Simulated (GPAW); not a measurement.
# CdSe (Cadmoselite) (P6_3mc) in GPAW: settings compared, part 3 of 3

GPAW 26.7.0. The steps go on from the part before.

## Step 5: Relaxation of cell and atoms, PBE+D3

Input file run.py:

```python
from ase import Atoms
from ase.calculators.mixing import SumCalculator
from ase.filters import FrechetCellFilter
from ase.io import write
from ase.optimize import BFGS
from dftd3.ase import DFTD3
from gpaw import GPAW, PW

atoms = Atoms(['Cd', 'Cd', 'Se', 'Se'],
              cell=[[4.3, 0.0, 0.0],
                    [-2.15, 3.7239092363, 0.0],
                    [0.0, 0.0, 7.02]],
              scaled_positions=[[0.6666666667, 0.3333333333, 0.5],
                                [0.3333333333, 0.6666666667, 0.0],
                                [0.6666666667, 0.3333333333, 0.885],
                                [0.3333333333, 0.6666666667, 0.385]],
              pbc=True)

calc = GPAW(mode=PW(600),
            xc='PBE',
            kpts={'size': (5, 5, 3), 'gamma': True},
            occupations={'name': 'fermi-dirac', 'width': 0.05},
            nbands=31,
            convergence={'density': 1e-05, 'energy': 1e-05},
            maxiter=150,
            txt='gpaw.txt')
atoms.calc = SumCalculator([calc, DFTD3(method='pbe', damping='d3zero')])
opt = BFGS(FrechetCellFilter(atoms), trajectory='relax.traj', logfile='-')
done = opt.run(fmax=0.02, steps=100)
calc.write('gs.gpw')
write('result.traj', atoms)
print('Converged:', done)
print('Cell:', atoms.cell.cellpar().round(4))
print('Volume:', round(atoms.get_volume(), 4))
print(atoms.get_scaled_positions().round(5))
```

Potentials or basis: GPAW PAW data sets (gpaw-data 1.2.1), pw.

Started as:

```sh
OMP_NUM_THREADS=1 python run.py
```

gpaw.txt:

```text
__  _  _
 | _ |_)|_||  |
 |__||  | ||/\| - 26.7.0

Input parameters:
  mode=PW(ecut=600.0),
  convergence={'density': 1e-05, 'energy': 1e-05},
  kpts=MonkhorstPack(size=(5, 5, 3), gamma=True),
  maxiter=150,
  nbands=31,
  occupations=Occupations(name='fermi-dirac', width=0.05),
  xc=XC(name='PBE')

Diagonalizing LCAO Hamiltonian
Converting LCAO to pw mode

            Se

        Se  Cd

        Cd

Atoms  # Å, Bohr magnetons
|   | symbol |         x |        y |        z |    initial magnetic moments |
|---|--------|-----------|----------|----------|-----------------------------|
| 0 |     Cd |  2.150000 | 1.241303 | 3.510000 | ( 0.0000,  0.0000,  0.0000) |
| 1 |     Cd | -0.000000 | 2.482606 | 0.000000 | ( 0.0000,  0.0000,  0.0000) |
| 2 |     Se |  2.150000 | 1.241303 | 6.212700 | ( 0.0000,  0.0000,  0.0000) |
| 3 |     Se | -0.000000 | 2.482606 | 2.702700 | ( 0.0000,  0.0000,  0.0000) |

Unit cell  # Å
| periodic |         x |        y |        z |  lengths |     angles |
|----------|-----------|----------|----------|----------|------------|
|      yes |  4.300000 | 0.000000 | 0.000000 | 4.300000 |  90.000000 |
|      yes | -2.150000 | 3.723909 | 0.000000 | 4.300000 |  90.000000 |
|      yes |  0.000000 | 0.000000 | 7.020000 | 7.020000 | 120.000000 |

Number of symmetries: 6
Symmetry operations  # r_c * U_cc + t_c -> r_c
|   | kind |            matrix            |
|---|------|------------------------------|
| 0 |  σ   |  1, 1, 0,  0,-1, 0,  0, 0, 1 |
| 1 |  E   |  1, 0, 0,  0, 1, 0,  0, 0, 1 |
| 2 |  C3  |  0, 1, 0, -1,-1, 0,  0, 0, 1 |
| 3 |  σ   |  0,-1, 0, -1, 0, 0,  0, 0, 1 |
| 4 |  σ   | -1, 0, 0,  1, 1, 0,  0, 0, 1 |
| 5 |  C3  | -1,-1, 0,  1, 0, 0,  0, 0, 1 |
[... 193 lines left out ...]
Stress tensor  # eV/Ang^3
|         x |         y |         z |
|-----------|-----------|-----------|
| -0.021888 |  0.000000 | -0.000000 |
|  0.000000 | -0.021888 | -0.000000 |
| -0.000000 | -0.000000 | -0.009035 |
[... 480 lines left out ...]
|  0.000000 | -0.012875 |  0.000000 |
| -0.000000 |  0.000000 | -0.015628 |

Forces  # eV/Ang
|        x |       y |        z |
|----------|---------|----------|
|  0.00000 | 0.00000 | -0.01355 |  # Cd   0
| -0.00000 | 0.00000 | -0.01458 |  # Cd   1
|  0.00000 | 0.00000 |  0.01282 |  # Se   2
| -0.00000 | 0.00000 |  0.01394 |  # Se   3

Interpolating wave functions to new cell
[... 224 lines left out ...]
Stress tensor  # eV/Ang^3
|         x |         y |         z |
|-----------|-----------|-----------|
| -0.013254 |  0.000000 | -0.000000 |
|  0.000000 | -0.013254 |  0.000000 |
| -0.000000 |  0.000000 | -0.015052 |

Forces  # eV/Ang
|        x |       y |        z |
|----------|---------|----------|
| -0.00000 | 0.00000 |  0.00558 |  # Cd   0
|  0.00000 | 0.00000 |  0.00555 |  # Cd   1
| -0.00000 | 0.00000 | -0.00510 |  # Se   2
|  0.00000 | 0.00000 | -0.00501 |  # Se   3

Interpolating wave functions to new cell
[... 247 lines left out ...]
Atoms  # Å, Bohr magnetons
|   | symbol |         x |        y |        z |    initial magnetic moments |
|---|--------|-----------|----------|----------|-----------------------------|
| 0 |     Cd |  2.162292 | 1.248400 | 3.536445 | ( 0.0000,  0.0000,  0.0000) |
| 1 |     Cd | -0.000000 | 2.496800 | 0.026643 | ( 0.0000,  0.0000,  0.0000) |
| 2 |     Se |  2.162292 | 1.248400 | 6.185669 | ( 0.0000,  0.0000,  0.0000) |
| 3 |     Se | -0.000000 | 2.496800 | 2.675856 | ( 0.0000,  0.0000,  0.0000) |

Unit cell  # Å
| periodic |         x |         y |         z |  lengths |     angles |
|----------|-----------|-----------|-----------|----------|------------|
|      yes |  4.324584 |  0.000000 | -0.000000 | 4.324584 |  90.000000 |
|      yes | -2.162292 |  3.745200 |  0.000000 | 4.324584 |  90.000000 |
|      yes | -0.000000 | -0.000000 |  7.019619 | 7.019619 | 120.000000 |

Number of symmetries: 6
Symmetry operations  # r_c * U_cc + t_c -> r_c
|   | kind |            matrix            |
|---|------|------------------------------|
| 0 |  σ   |  1, 1, 0,  0,-1, 0,  0, 0, 1 |
| 1 |  E   |  1, 0, 0,  0, 1, 0,  0, 0, 1 |
| 2 |  C3  |  0, 1, 0, -1,-1, 0,  0, 0, 1 |
| 3 |  σ   |  0,-1, 0, -1, 0, 0,  0, 0, 1 |
| 4 |  σ   | -1, 0, 0,  1, 1, 0,  0, 0, 1 |
| 5 |  C3  | -1,-1, 0,  1, 0, 0,  0, 0, 1 |
[... 215 lines left out ...]
Atoms  # Å, Bohr magnetons
|   | symbol |         x |        y |        z |    initial magnetic moments |
|---|--------|-----------|----------|----------|-----------------------------|
| 0 |     Cd |  2.162610 | 1.248583 | 3.541135 | ( 0.0000,  0.0000,  0.0000) |
| 1 |     Cd | -0.000000 | 2.497167 | 0.027754 | ( 0.0000,  0.0000,  0.0000) |
| 2 |     Se |  2.162610 | 1.248583 | 6.190862 | ( 0.0000,  0.0000,  0.0000) |
| 3 |     Se | -0.000000 | 2.497167 | 2.677494 | ( 0.0000,  0.0000,  0.0000) |

Unit cell  # Å
| periodic |         x |         y |        z |  lengths |     angles |
|----------|-----------|-----------|----------|----------|------------|
|      yes |  4.325219 |  0.000000 | 0.000000 | 4.325219 |  90.000000 |
|      yes | -2.162610 |  3.745750 | 0.000000 | 4.325219 |  90.000000 |
|      yes |  0.000000 | -0.000000 | 7.026756 | 7.026756 | 120.000000 |

Number of symmetries: 6
Symmetry operations  # r_c * U_cc + t_c -> r_c
|   | kind |            matrix            |
|---|------|------------------------------|
| 0 |  σ   |  1, 1, 0,  0,-1, 0,  0, 0, 1 |
| 1 |  E   |  1, 0, 0,  0, 1, 0,  0, 0, 1 |
| 2 |  C3  |  0, 1, 0, -1,-1, 0,  0, 0, 1 |
| 3 |  σ   |  0,-1, 0, -1, 0, 0,  0, 0, 1 |
| 4 |  σ   | -1, 0, 0,  1, 1, 0,  0, 0, 1 |
| 5 |  C3  | -1,-1, 0,  1, 0, 0,  0, 0, 1 |
[... 198 lines left out ...]
Forces  # eV/Ang
|       x |        y |        z |
|---------|----------|----------|
| 0.00000 |  0.00000 |  0.01714 |  # Cd   0
| 0.00000 | -0.00000 |  0.01706 |  # Cd   1
| 0.00000 | -0.00000 | -0.01743 |  # Se   2
| 0.00000 |  0.00000 | -0.01740 |  # Se   3

# Writing to gs.gpw (mode='')
```

stdout:

```text
Step          Energy          fmax
BFGS:    0      -12.375627        0.279913
BFGS:    1      -12.381521        0.241665
BFGS:    2      -12.396993        0.073890
BFGS:    3      -12.397112        0.057404
BFGS:    4      -12.397183        0.048762
BFGS:    5      -12.397463        0.021257
BFGS:    6      -12.397560        0.017780
Converged: True
Cell: [  4.3252   4.3252   7.0268  90.      90.     120.    ]
Volume: 113.8418
[[0.66667 0.33333 0.50395]
 [0.33333 0.66667 0.00395]
 [0.66667 0.33333 0.88104]
 [0.33333 0.66667 0.38104]]
```

Wall time 83 s (1 thread of AMD EPYC 7R13 (Zen 3), shared host); peak memory 0.26 GiB.

What came out:

| Quantity | Value |
| --- | --- |
| Free energy | -12.3976 eV |
| Relaxed volume | 28.46 Å³/atom |
| Relaxed cell | a = 4.325 Å, b = 4.325 Å, c = 7.027 Å, α = 90.00°, β = 90.00°, γ = 120.00° |
| Space group after relaxing (to 0.05 Å) | P6_3mc (No. 186) |
| Energy gained by relaxing | 5.5 meV/atom |
| Ionic steps | 7 |
| Pressure after relaxing | -0.1 GPa |
| Largest force after relaxing | 0.018 eV/Å |
| Band gap on the k mesh | 0.64 eV, direct |
| Dispersion energy per atom | -0.264 eV |

Forces on the atoms (eV/Å):
```
Cd   0.000  0.000  0.017
Cd   0.000  0.000  0.017
Se   0.000  0.000 -0.018
Se   0.000  0.000 -0.018
```

Step by step:
```
step  energy change (eV)  largest force (eV/Å)  pressure (GPa)  volume (Å³)
   1              0.0000                0.2799            0.69       112.41
   2             -0.0059                0.2418            0.59       112.56
   3             -0.0214                0.0143            0.12       113.43
   4             -0.0215                0.0056            0.13       113.41
   5             -0.0216                0.0104            0.11       113.45
   6             -0.0218                0.0213            0.00       113.69
   7             -0.0219                0.0178           -0.06       113.84
```

Final structure:
```xyz
4
Lattice="4.3252 0.0000 0.0000 -2.1626 3.7457 0.0000 0.0000 0.0000 7.0268" Properties=species:S:1:pos:R:3 pbc="T T T"
Cd    2.1626    1.2486    3.5411
Cd    0.0000    2.4972    0.0278
Se    2.1626    1.2486    6.1909
Se    0.0000    2.4972    2.6775
```

Caveat: the real-space grid changes only in steps as the cell moves.

## Step 6: Overview

| task | level | potentials or basis | cell | k mesh | cutoff (eV) | maxiter | optimizer | fmax | max steps | gap on the mesh (eV) | pressure (GPa) | relaxed volume (Å³/atom) | largest force (eV/Å) |
| --- | --- | --- | --- | --- | --- | --- | --- | --- | --- | --- | --- | --- | --- |
| single point | PBE | GPAW PAW data sets (gpaw-data 1.2.1), pw | as given | 6 × 6 × 3 | 500 | 120 | - | - | - | 0.70 | 2.5 | - | 0.28 |
| relaxation of cell and atoms | revPBE+D4 | the program's PAW data sets (release 1.2.1) made for this functional, pw | relaxed | 5 × 5 × 3 | 600 | 150 | BFGS | 0.02 eV/Å | 40 | 0.78 | 0.0 | 28.40 | 0.02 |
| relaxation of cell and atoms | AM05 | PAW data sets generated in the run's folder for this functional, pw | relaxed | 5 × 5 × 3 | 600 | 150 | BFGS | 0.02 eV/Å | 40 | 0.62 | -0.1 | 28.37 | 0.01 |
| relaxation of cell and atoms | PBE+D3 | GPAW PAW data sets (gpaw-data 1.2.1), pw | relaxed | 5 × 5 × 3 | 600 | 150 | BFGS | 0.02 eV/Å | 100 | 0.64 | -0.1 | 28.46 | 0.02 |

Alike in all rows: no spin polarisation; smearing fermi-dirac 0.05 eV.

Caveats: the real-space grid changes only in steps as the cell moves (some runs); the cutoff is short for stress and forces, so pressures can be off by a GPa or more (some runs).

Total energies depend on the potentials used, so only differences within one code and one set of settings carry meaning.

## Step 7: Against experiment

Step 2. Against the measured gap of CdSe, 1.841 eV (2 K; a printed reference work, data compilation), the calculated 0.70 eV is off by -1.15 eV. So large a miss can be the level of theory's own, or it may mean another phase, state or a wrong row. Spin-orbit coupling on Cd, Se is left out. The value is that of PBE, without temperature or zero-point motion. Semilocal functionals fall short of measured gaps as a rule.
